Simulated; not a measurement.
Crystal: TaS2.

```
Ta S
1.0
     3.33852    0.00000    0.00000
    -1.66926    2.89124    0.00000
     0.00000    0.00000   12.55107
Ta S
2 4
Direct
  0.00000 0.00000 0.75000
  0.00000 0.00000 0.25000
  0.33333 0.66667 0.37347
  0.66667 0.33333 0.87347
  0.66667 0.33333 0.62653
  0.33333 0.66667 0.12653
```

The cell is a database's computed one.

Base run:

| Property | Result |
| --- | --- |
| Program | unnamed code |
| Functional | PBEsol |
| Potentials or basis | built-in PAW |
| Cutoff | 420 eV (not typed: the program's choice for these potentials) |
| k mesh | 9 × 9 × 3 |
| Occupations | fermi-dirac, width 0.05 eV |
| Spin | no spin polarisation |

Its results: band gap on the k mesh none (metal or under the smearing width); pressure -2.8 GPa; largest force 0.067 eV/Å.

Task: After a change of settings the same cell gave: band gap on the k mesh none (metal or under the smearing width); pressure 6.0 GPa; largest force 0.592 eV/Å. Which change was it?
A. functional from PBEsol to LDA; potentials or basis from built-in PAW to JTH PAW LDA; cutoff from 420 eV (not typed: the program's choice for these potentials) to 1290 eV
B. functional from PBEsol to rPW86-PBE
C. functional from PBEsol to PBE; k mesh from 9 × 9 × 3 to 13 × 13 × 3

Result: B.

Caveats: spin-orbit coupling is left out, which moves the levels of the heavy elements; the PAW data sets come from PBE, with cores solved anew for the run's functional, which leaves a small shift of forces and pressure; this functional lacks dispersion, which binds the layers, so the pressure and a relaxed spacing across them are unreliable (some runs).

Wall time of the runs with 6 atoms in the input: PBE single point, 3.4 s; rPW86-PBE band structure, 8.3 s; PBEsol band structure, 12 s; LDA band structure, 38 s. They ran on 2 threads of AMD EPYC 7B13 (Zen 3). Launch command: `dft run input.yaml --threads 2 --pin off --max-ram 5120MiB --backend cpu --events-out ev --progress --plain --runs-dir out`. Each time covers all that its run computed. The hosts were shared with other jobs. The program was a development build.
